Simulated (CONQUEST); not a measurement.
SiC (Moissanite 3C):

```
Si C
1.0
     3.08157    0.00000    0.00000
     0.00000    3.08157    0.00000
     0.00000    0.00000    4.35800
Si C
2 2
Direct
  0.00000 0.00000 0.00000
  0.50000 0.50000 0.50000
  0.00000 0.50000 0.25000
  0.50000 0.00000 0.75000
```

Program: CONQUEST 1.3. Alike in all runs: task single point; level PBE; no spin polarisation; cell as given; smearing fermi-dirac 0.05 eV.

Problem. Order these runs on this cell by their band gap on the k mesh, lowest first.
A. potentials or basis PseudoDojo NC PBE, SZ, grid cutoff 120 Ha; k mesh 9 × 9 × 6
B. potentials or basis PseudoDojo NC PBE, DZ, grid cutoff 120 Ha; k mesh 9 × 9 × 6
C. potentials or basis PseudoDojo NC PBE, SZP, grid cutoff 120 Ha; k mesh 6 × 6 × 5
D. potentials or basis PseudoDojo NC PBE, DZP, grid cutoff 120 Ha; k mesh 9 × 9 × 6

Solution. D (1.32 eV), C (1.47 eV), B (1.65 eV), A (3.98 eV).

Caveats: an odd mesh through Γ misses points on the zone boundary, where band edges often lie; the basis of atomic orbitals isn't converged, which shifts pressures, moduli and gaps; the run breaks the cell's symmetry a little; the atomic basis is small (some runs); the box holds several primitive cells, so bands are folded and the points are those of the box's own zone (some runs).

A k mesh can miss the band edges, odd and even meshes differently.

Timing: 4 timed runs behind this (PBE single point) needed 6.9 to 47 s of wall time each, on one thread of AMD EPYC 9R45 (Zen 5). Launch command of the longest: `Conquest`. The hosts were shared with other jobs, which can slow a run.
